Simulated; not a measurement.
**In2Ni3Se2 (R-3m): which magnetic order lies lowest**

Which of a few magnetic orders of In2Ni3Se2 (R-3m) is lowest at one geometry?

Method: DFT PBE, scalar-relativistic, plane waves, PAW.

## 1. Starting point

The structure is trigonal, space group R-3m (No. 166). The conventional cell has a = 5.469 Å, b = 5.469 Å, c = 14.324 Å, α = 90.00°, β = 90.00°, γ = 120.00°. In (site symmetry -3m) is surrounded by 6 Ni at 2.86 Å and 6 Se at 3.24 Å. In (site symmetry -3m) is surrounded by 6 Ni at 2.73 Å and 2 Se at 3.11 Å. Ni (site symmetry 2/m) is surrounded by 2 Se at 2.29 Å. Se (site symmetry 3m) has 3 Ni at 2.29 Å and 4 In at 3.11 to 3.24 Å as nearest neighbours.

Structure file:

```
CELL_PARAMETERS angstrom
2.73439 1.57870 4.77480
-2.73439 1.57870 4.77480
0.00000 -3.15740 4.77480
ATOMIC_POSITIONS crystal
In 0.00000 0.00000 0.00000
In 0.50000 0.50000 0.50000
Ni 0.00000 0.00000 0.50000
Ni 0.00000 0.50000 0.00000
Ni 0.50000 0.00000 0.00000
Se 0.28278 0.28278 0.28278
Se 0.71722 0.71722 0.71722
```

This cell comes from an earlier session at PBE: 17.667 Å³/atom at -0.02 GPa, on a 8×8×8 mesh.

## 2. Ferromagnetic, larger cell

input.yaml reads:

```yaml
crystal:
  lattice:
    - [2.7343873656, -1.5786992815, 9.5496081145]
    - [0.0, 3.1573985632, 9.5496081145]
    - [-2.7343873656, -1.5786992815, 9.5496081145]
  atoms:
    - { symbol: In, position: [0.0, 0.0, 0.0] }
    - { symbol: In, position: [0.25, 0.25, 0.25] }
    - { symbol: Ni, position: [0.25, -0.25, 0.25], spin: 0.8 }
    - { symbol: Ni, position: [-0.25, 0.25, 0.25], spin: 0.8 }
    - { symbol: Ni, position: [0.25, 0.25, -0.25], spin: 0.8 }
    - { symbol: Se, position: [0.1413903386, 0.1413903386, 0.1413903386] }
    - { symbol: Se, position: [0.3586096614, 0.3586096614, 0.3586096614] }
    - { symbol: In, position: [0.5, 0.5, 0.5] }
    - { symbol: In, position: [0.75, 0.75, 0.75] }
    - { symbol: Ni, position: [0.75, 0.25, 0.75], spin: 0.8 }
    - { symbol: Ni, position: [0.25, 0.75, 0.75], spin: 0.8 }
    - { symbol: Ni, position: [0.75, 0.75, 0.25], spin: 0.8 }
    - { symbol: Se, position: [0.6413903386, 0.6413903386, 0.6413903386] }
    - { symbol: Se, position: [0.8586096614, 0.8586096614, 0.8586096614] }
basis:
  ecutwfc: 420
  ecutrho_ratio: 4
kpoints:
  mp_grid: { grid: [6, 6, 6] }
hamiltonian:
  xc: pbe
scf:
  occupations: { method: gaussian, width: 0.05 }
  lower_state_search: "off"
output:
  forces: true
  stress: true
  eigenvalues: true
  populations: true
magnetization:
  spin_polarized: true
```

On the command line:

```
$ dft run input.yaml --threads 4 --pin off --max-ram 10240MiB --backend cpu --events-out ev --progress --plain --runs-dir out
```

Output, shortened:

```text
Warning: RAYON_NUM_THREADS=4 ignored (pool sized by the plan → 4); use --threads N
[...]
Pseudopotentials: kind: paw
Pseudopotential: In, paw, valence charge 13, recommended cutoff 420 eV (normal), In.paw
Pseudopotential: Ni, paw, valence charge 18, recommended cutoff 420 eV (normal), Ni.paw
Pseudopotential: Se, paw, valence charge 16, recommended cutoff 420 eV (normal), Se.paw
Functional definition: PBE
[...]
Crystal: 14 atoms, lattice volume = 247.341 Å³
Basis set: ecut = 420 eV, 4801 PW (Γ), FFT grids on a1−a3, a2−a3, a3, exchange–correlation on 80×80×144 points (8 copies of the dense FFT grid, shifted against one another)
Bands: 138, of which v1, the nominal top of the filled ones, is band 112 counted from 1 (111 counted from 0)
Symmetry: 24 space group operations
Space group: R-3m (ITA 166), of the structure as read, at distance tolerance 6.3e-5 Å
Magnetic group: BNS 166.97 (UNI 1327), of the structure as read, at distance tolerance 6.3e-5 Å
k-points: 32 of 216
[...]
Starting moments: Σ|m| = 4.8 μB on 6 of 14 sites
[...]
SCF iter   1: F=—  HF=-79341.199720 eV  |F-HF|=—  |Δ(HF+E_count)|=         —  Δρ=1.88e-1 (↑8.89e-2 ↓1.88e-1)  dr2=1.88e2  dr2_m=5.90e0  M=0.418 μB ∫|m|=0.572 μB  β_m=0.30  ethr=3.10e-3  ⟨swp⟩=5.1  Hψ=29356  notcnv=0  defer=211
[...]
spin=Collinear: Kerker preconditioning applied to the charge; magnetization (m = ρ↑ − ρ↓) channel mixes plain (no charge-response kernel on spin).
[...]
WARN: the starting moments were not kept: the SCF closed with an absolute magnetisation of 1.5e-4 μB, where they sum to 4.8 μB in size (6 sites). That is at most 0.1 of that sum. Measured as dr2_m measures the in/out step, that magnetisation stands 6.9e-9 eV from none, at or under the [...]
SCF converged after 22 iterations
Magnetization: -0.0001 μB (111.9999 up, 112.0001 down)
Absolute magnetization: 0.0002 μB (∫|ρ↑−ρ↓|, with the PAW one-centre terms)
Spin contamination: 0.0000 ħ² per cell (⟨S²⟩ above its minimum at these occupations)
[...]
Free energy (F): -79310.424186 eV
[...]
E sigma→0 (E₀):  -79310.417540 eV
Entropy (-TS):   -0.013292 eV (-0.949 meV/atom)
Fermi energy:    12.893268 eV
[...]
--- Forces (eV/Å), atoms counted from 1 ---
  atom   1  In     0.00000000    -0.00000000     0.00000000
  atom   2  In     0.00000000     0.00000000     0.00000000
  atom   3  Ni     0.00000000     0.00000000    -0.00000000
  atom   4  Ni     0.00000000     0.00000000    -0.00000000
  atom   5  Ni     0.00000000    -0.00000000     0.00000000
  atom   6  Se    -0.00000000    -0.00000000    -0.01203161
  atom   7  Se    -0.00000000     0.00000000     0.01203161
  atom   8  In     0.00000000    -0.00000000     0.00000000
[...]
--- Stress (GPa, compression-positive) ---
        0.099155      -0.000000       0.000000
       -0.000000       0.099155      -0.000000
        0.000000      -0.000000      -0.087359
  P = ⅓ Tr σ = 0.0370 GPa (0.370 kbar)
--- Band table (eV; the first three rows and the last of 64) ---
[...]
--- Löwdin populations: 14 sites ---
  site symbol       q [e]    m [muB]
     0     In     13.2689     0.0000
     1     In     13.3680    -0.0000
     2     Ni     17.4913    -0.0000
     3     Ni     17.4913    -0.0000
     4     Ni     17.4913    -0.0000
     5     Se     16.1536    -0.0000
     6     Se     16.1536    -0.0000
     7     In     13.2689     0.0000
     8     In     13.3680    -0.0000
     9     Ni     17.4913    -0.0000
    10     Ni     17.4913    -0.0000
    11     Ni     17.4913    -0.0000
    12     Se     16.1536    -0.0000
    13     Se     16.1536    -0.0000
  spilling = 0.005197 (of n_electrons = 224.000000)
```

Run time: 2.6 min. Hardware: 4 threads of Arm Neoverse N1, shared host; peak memory 2 GiB.

Read off: volume 17.667 Å³/atom, pressure 0.04 GPa, a metal on this mesh, no moment left.

## 3. Antiferromagnetic, propagation vector (0, 0, 3/2)

Edit input.yaml of step 2 so:

```diff
@@ -15,5 +15,5 @@
     - { symbol: In, position: [0.75, 0.75, 0.75] }
-    - { symbol: Ni, position: [0.75, 0.25, 0.75], spin: 0.8 }
-    - { symbol: Ni, position: [0.25, 0.75, 0.75], spin: 0.8 }
-    - { symbol: Ni, position: [0.75, 0.75, 0.25], spin: 0.8 }
+    - { symbol: Ni, position: [0.75, 0.25, 0.75], spin: -0.8 }
+    - { symbol: Ni, position: [0.25, 0.75, 0.75], spin: -0.8 }
+    - { symbol: Ni, position: [0.75, 0.75, 0.25], spin: -0.8 }
     - { symbol: Se, position: [0.6413903386, 0.6413903386, 0.6413903386] }
```

On the command line:

```
$ dft run input.yaml --threads 4 --pin off --max-ram 10240MiB --backend cpu --events-out ev --progress --plain --runs-dir out
```

Output, shortened:

```text
Warning: RAYON_NUM_THREADS=4 ignored (pool sized by the plan → 4); use --threads N
[...]
[... 5 set-up lines as earlier in the session ...]
[...]
Crystal: 14 atoms, lattice volume = 247.341 Å³
Basis set: ecut = 420 eV, 4801 PW (Γ), FFT grids on a1−a3, a2−a3, a3, exchange–correlation on 80×80×144 points (8 copies of the dense FFT grid, shifted against one another)
Bands: 138, of which v1, the nominal top of the filled ones, is band 112 counted from 1 (111 counted from 0)
Symmetry: 12 space group operations
[... 1 set-up line as earlier in the session ...]
Magnetic group: BNS 166.102 (UNI 1332), of the structure as read, at distance tolerance 6.3e-5 Å
k-points: 32 of 216
[...]
Starting moments: Σ|m| = 4.8 μB on 6 of 14 sites
[...]
WARN: the starting moments were not kept: the SCF closed with an absolute magnetisation of 1.1e-5 μB, where they sum to 4.8 μB in size (6 sites). That is at most 0.1 of that sum. Measured as dr2_m measures the in/out step, that magnetisation stands 3.9e-12 eV from none, at or under the [...]
  atom   3  Ni     0.00000000     0.00000000     0.00000000
  atom   4  Ni    -0.00000000    -0.00000000     0.00000000
  atom   5  Ni    -0.00000000     0.00000000    -0.00000000
  atom   6  Se    -0.00000000    -0.00000000    -0.01203715
  atom   7  Se     0.00000000     0.00000000     0.01203715
  atom   8  In     0.00000000     0.00000000     0.00000000
[...]
--- Stress (GPa, compression-positive) ---
        0.099124       0.000000       0.000000
       -0.000000       0.099124      -0.000000
        0.000000      -0.000000      -0.087378
  P = ⅓ Tr σ = 0.0370 GPa (0.370 kbar)
--- Band table (eV; the first three rows and the last of 64) ---
[...]
--- Löwdin populations: 14 sites ---
  site symbol       q [e]    m [muB]
     0     In     13.2689     0.0000
     1     In     13.3680     0.0000
     2     Ni     17.4912    -0.0000
     3     Ni     17.4912    -0.0000
     4     Ni     17.4912    -0.0000
     5     Se     16.1537    -0.0000
     6     Se     16.1537    -0.0000
     7     In     13.2689     0.0000
     8     In     13.3680    -0.0000
     9     Ni     17.4912     0.0000
    10     Ni     17.4912     0.0000
    11     Ni     17.4912     0.0000
    12     Se     16.1537     0.0000
    13     Se     16.1537     0.0000
  spilling = 0.005197 (of n_electrons = 224.000000)
```

Run time: 90 s. Hardware: 4 threads of Arm Neoverse N1, shared host; peak memory 1.9 GiB.

Result: volume 17.667 Å³/atom, pressure 0.04 GPa, no gap, no moment left.

In this order, neighbours among magnetic atoms: 4 of 4 parallel, 4 of 8 parallel (shell by shell, nearest first).

## 4. Antiferromagnetic, propagation vector (0, 0, 3/2)

Edit input.yaml of step 3 so:

```diff
@@ -10,3 +10,3 @@
     - { symbol: Ni, position: [-0.25, 0.25, 0.25], spin: 0.8 }
-    - { symbol: Ni, position: [0.25, 0.25, -0.25], spin: 0.8 }
+    - { symbol: Ni, position: [0.25, 0.25, -0.25], spin: -0.8 }
     - { symbol: Se, position: [0.1413903386, 0.1413903386, 0.1413903386] }
@@ -17,3 +17,3 @@
     - { symbol: Ni, position: [0.25, 0.75, 0.75], spin: -0.8 }
-    - { symbol: Ni, position: [0.75, 0.75, 0.25], spin: -0.8 }
+    - { symbol: Ni, position: [0.75, 0.75, 0.25], spin: 0.8 }
     - { symbol: Se, position: [0.6413903386, 0.6413903386, 0.6413903386] }
```

On the command line:

```
$ dft run input.yaml --threads 4 --pin off --max-ram 10240MiB --backend cpu --events-out ev --progress --plain --runs-dir out
```

Output, shortened:

```text
Warning: RAYON_NUM_THREADS=4 ignored (pool sized by the plan → 4); use --threads N
[...]
[... 5 set-up lines as earlier in the session ...]
[...]
Crystal: 14 atoms, lattice volume = 247.341 Å³
Basis set: ecut = 420 eV, 4801 PW (Γ), FFT grids on a1−a3, a2−a3, a3, exchange–correlation on 80×80×144 points (8 copies of the dense FFT grid, shifted against one another)
Bands: 138, of which v1, the nominal top of the filled ones, is band 112 counted from 1 (111 counted from 0)
Symmetry: 4 space group operations
Space group: C2/m (ITA 12), of the structure as read, at distance tolerance 6.3e-5 Å
Magnetic group: BNS 12.63 (UNI 70), of the structure as read, at distance tolerance 6.3e-5 Å
k-points: 68 of 216
[...]
Starting moments: Σ|m| = 4.8 μB on 6 of 14 sites
[...]
WARN: the starting moments were not kept: the SCF closed with an absolute magnetisation of 4.2e-5 μB, where they sum to 4.8 μB in size (6 sites). That is at most 0.1 of that sum. Measured as dr2_m measures the in/out step, that magnetisation stands 4.3e-10 eV from none, at or under the [...]
  atom   3  Ni     0.00000000     0.00000000     0.00000000
  atom   4  Ni     0.00000000     0.00000000     0.00000000
  atom   5  Ni     0.00000000     0.00000000     0.00000000
  atom   6  Se    -0.00002090    -0.00001207    -0.01202820
  atom   7  Se     0.00002090     0.00001207     0.01202820
  atom   8  In    -0.00000000    -0.00000000     0.00000000
[...]
--- Stress (GPa, compression-positive) ---
        0.099250       0.000074      -0.000013
        0.000074       0.099165      -0.000008
       -0.000013      -0.000008      -0.087320
  P = ⅓ Tr σ = 0.0370 GPa (0.370 kbar)
--- Band table (eV; the first three rows and the last of 136) ---
[...]
--- Löwdin populations: 14 sites ---
  site symbol       q [e]    m [muB]
     0     In     13.2688    -0.0000
     1     In     13.3680     0.0000
     2     Ni     17.4912     0.0000
     3     Ni     17.4912     0.0000
     4     Ni     17.4913    -0.0000
     5     Se     16.1536     0.0000
     6     Se     16.1536     0.0000
     7     In     13.2688    -0.0000
     8     In     13.3680    -0.0000
     9     Ni     17.4912    -0.0000
    10     Ni     17.4912    -0.0000
    11     Ni     17.4913     0.0000
    12     Se     16.1536    -0.0000
    13     Se     16.1536    -0.0000
  spilling = 0.005197 (of n_electrons = 224.000000)
```

Run time: 3 min. Hardware: 4 threads of Arm Neoverse N1, shared host; peak memory 2.8 GiB.

This gives: volume 17.667 Å³/atom, pressure 0.04 GPa, no gap, no moment left.

In this order, neighbours among magnetic atoms: 1.33333 of 4 parallel, 4 of 8 parallel (shell by shell, nearest first).

## 5. Ferromagnetic, larger cell

input.yaml reads:

```yaml
crystal:
  lattice:
    - [2.7343873656, -1.5786992816, -4.7748040573]
    - [-2.7343873656, -1.5786992816, -4.7748040573]
    - [0.0, 9.4721956894, 0.0]
  atoms:
    - { symbol: In, position: [0.0, 0.0, 0.0] }
    - { symbol: In, position: [-0.75, -0.75, -0.25] }
    - { symbol: Ni, position: [-0.25, -0.25, -0.25], spin: 0.8 }
    - { symbol: Ni, position: [-0.5, 0.0, 0.0], spin: 0.8 }
    - { symbol: Ni, position: [0.0, -0.5, 0.0], spin: 0.8 }
    - { symbol: Se, position: [-0.4241710159, -0.4241710159, -0.1413903386] }
    - { symbol: Se, position: [-1.0758289841, -1.0758289841, -0.3586096614] }
    - { symbol: In, position: [0.5, 0.5, 0.5] }
    - { symbol: In, position: [-0.25, -0.25, 0.25] }
    - { symbol: Ni, position: [0.25, 0.25, 0.25], spin: 0.8 }
    - { symbol: Ni, position: [0.0, 0.5, 0.5], spin: 0.8 }
    - { symbol: Ni, position: [0.5, 0.0, 0.5], spin: 0.8 }
    - { symbol: Se, position: [0.0758289841, 0.0758289841, 0.3586096614] }
    - { symbol: Se, position: [-0.5758289841, -0.5758289841, 0.1413903386] }
basis:
  ecutwfc: 420
  ecutrho_ratio: 4
kpoints:
  mp_grid: { grid: [6, 6, 4] }
hamiltonian:
  xc: pbe
scf:
  occupations: { method: gaussian, width: 0.05 }
  lower_state_search: "off"
output:
  forces: true
  stress: true
  eigenvalues: true
  populations: true
magnetization:
  spin_polarized: true
```

On the command line:

```
$ dft run input.yaml --threads 4 --pin off --max-ram 10240MiB --backend cpu --events-out ev --progress --plain --runs-dir out
```

Output, shortened:

```text
Warning: RAYON_NUM_THREADS=4 ignored (pool sized by the plan → 4); use --threads N
[...]
[... 5 set-up lines as earlier in the session ...]
[...]
Crystal: 14 atoms, lattice volume = 247.341 Å³
Basis set: ecut = 420 eV, 4837 PW (Γ), exchange–correlation on 80×80×128 points (8 copies of the dense FFT grid, shifted against one another)
Bands: 138, of which v1, the nominal top of the filled ones, is band 112 counted from 1 (111 counted from 0)
Symmetry: 8 space group operations
[... 1 set-up line as earlier in the session ...]
Magnetic group: BNS 166.97 (UNI 1327), of the structure as read, at distance tolerance 6.3e-5 Å
k-points: 47 of 144
[...]
Starting moments: Σ|m| = 4.8 μB on 6 of 14 sites
[...]
WARN: the starting moments were not kept: the SCF closed with an absolute magnetisation of 9.3e-5 μB, where they sum to 4.8 μB in size (6 sites). That is at most 0.1 of that sum. Measured as dr2_m measures the in/out step, that magnetisation stands 2.4e-9 eV from none, at or under the [...]
  atom   3  Ni     0.00000000     0.00000000     0.00000000
  atom   4  Ni     0.00000000     0.00000000     0.00000000
  atom   5  Ni     0.00000000    -0.00000000     0.00000000
  atom   6  Se    -0.00000000     0.00063160    -0.00278119
  atom   7  Se    -0.00000000    -0.00063160     0.00278119
  atom   8  In     0.00000000    -0.00000000     0.00000000
[...]
--- Stress (GPa, compression-positive) ---
        0.147286       0.000000       0.000000
        0.000000      -0.083016      -0.032520
        0.000000      -0.032520       0.065514
  P = ⅓ Tr σ = 0.0433 GPa (0.433 kbar)
--- Band table (eV; the first three rows and the last of 94) ---
[...]
--- Löwdin populations: 14 sites ---
  site symbol       q [e]    m [muB]
     0     In     13.2676     0.0000
     1     In     13.3665     0.0000
     2     Ni     17.4909    -0.0000
     3     Ni     17.4914    -0.0000
     4     Ni     17.4914    -0.0000
     5     Se     16.1549    -0.0000
     6     Se     16.1549    -0.0000
     7     In     13.2676     0.0000
     8     In     13.3665     0.0000
     9     Ni     17.4909    -0.0000
    10     Ni     17.4914    -0.0000
    11     Ni     17.4914    -0.0000
    12     Se     16.1549    -0.0000
    13     Se     16.1549    -0.0000
  spilling = 0.005200 (of n_electrons = 224.000000)
```

Wall time 4.4 min (4 threads of Arm Neoverse N1, shared host); peak memory 2.4 GiB.

This gives: volume 17.667 Å³/atom, pressure 0.04 GPa, a metal on this mesh, no moment left.

## 6. Antiferromagnetic, propagation vector (0, -1/2, 1/2)

Edit input.yaml of step 5 so:

```diff
@@ -10,3 +10,3 @@
     - { symbol: Ni, position: [-0.5, 0.0, 0.0], spin: 0.8 }
-    - { symbol: Ni, position: [0.0, -0.5, 0.0], spin: 0.8 }
+    - { symbol: Ni, position: [0.0, -0.5, 0.0], spin: -0.8 }
     - { symbol: Se, position: [-0.4241710159, -0.4241710159, -0.1413903386] }
@@ -15,4 +15,4 @@
     - { symbol: In, position: [-0.25, -0.25, 0.25] }
-    - { symbol: Ni, position: [0.25, 0.25, 0.25], spin: 0.8 }
-    - { symbol: Ni, position: [0.0, 0.5, 0.5], spin: 0.8 }
+    - { symbol: Ni, position: [0.25, 0.25, 0.25], spin: -0.8 }
+    - { symbol: Ni, position: [0.0, 0.5, 0.5], spin: -0.8 }
     - { symbol: Ni, position: [0.5, 0.0, 0.5], spin: 0.8 }
```

On the command line:

```
$ dft run input.yaml --threads 4 --pin off --max-ram 10240MiB --backend cpu --events-out ev --progress --plain --runs-dir out
```

Output, shortened:

```text
Warning: RAYON_NUM_THREADS=4 ignored (pool sized by the plan → 4); use --threads N
[...]
[... 5 set-up lines as earlier in the session ...]
[...]
Crystal: 14 atoms, lattice volume = 247.341 Å³
Basis set: ecut = 420 eV, 4837 PW (Γ), exchange–correlation on 80×80×128 points (8 copies of the dense FFT grid, shifted against one another)
Bands: 138, of which v1, the nominal top of the filled ones, is band 112 counted from 1 (111 counted from 0)
Symmetry: 2 space group operations
Space group: C2 (ITA 5), of the structure as read, at distance tolerance 6.3e-5 Å
Magnetic group: BNS 5.16 (UNI 23), of the structure as read, at distance tolerance 6.3e-5 Å
k-points: 47 of 144 (time reversal used)
[...]
Starting moments: Σ|m| = 4.8 μB on 6 of 14 sites
[...]
WARN: the starting moments were not kept: the SCF closed with an absolute magnetisation of 2.1e-5 μB, where they sum to 4.8 μB in size (6 sites). That is at most 0.1 of that sum. Measured as dr2_m measures the in/out step, that magnetisation stands 1.3e-10 eV from none, at or under the [...]
  atom   3  Ni    -0.00000010    -0.00000000    -0.00000000
  atom   4  Ni     0.00000001    -0.00000006    -0.00000006
  atom   5  Ni     0.00000001     0.00000006     0.00000006
  atom   6  Se    -0.00000001     0.00063070    -0.00277558
  atom   7  Se    -0.00000001    -0.00063070     0.00277558
  atom   8  In    -0.00000001     0.00000000    -0.00000000
[...]
--- Stress (GPa, compression-positive) ---
        0.147360       0.000000       0.000000
        0.000000      -0.082956      -0.032518
        0.000000      -0.032518       0.065566
  P = ⅓ Tr σ = 0.0433 GPa (0.433 kbar)
--- Band table (eV; the first three rows and the last of 94) ---
[...]
--- Löwdin populations: 14 sites ---
  site symbol       q [e]    m [muB]
     0     In     13.2676     0.0000
     1     In     13.3665     0.0000
     2     Ni     17.4909    -0.0000
     3     Ni     17.4914    -0.0000
     4     Ni     17.4914     0.0000
     5     Se     16.1549    -0.0000
     6     Se     16.1549    -0.0000
     7     In     13.2676     0.0000
     8     In     13.3665    -0.0000
     9     Ni     17.4909     0.0000
    10     Ni     17.4914     0.0000
    11     Ni     17.4914    -0.0000
    12     Se     16.1549     0.0000
    13     Se     16.1549     0.0000
  spilling = 0.005200 (of n_electrons = 224.000000)
```

Run time: 3.8 min. Hardware: 4 threads of Arm Neoverse N1, shared host; peak memory 2.2 GiB.

Read off: volume 17.667 Å³/atom, pressure 0.04 GPa, metallic, no moment left.

In this order, neighbours among magnetic atoms: 1.33333 of 4 parallel, 4 of 8 parallel (shell by shell, nearest first).

(Part 1 of 2 ends here.)
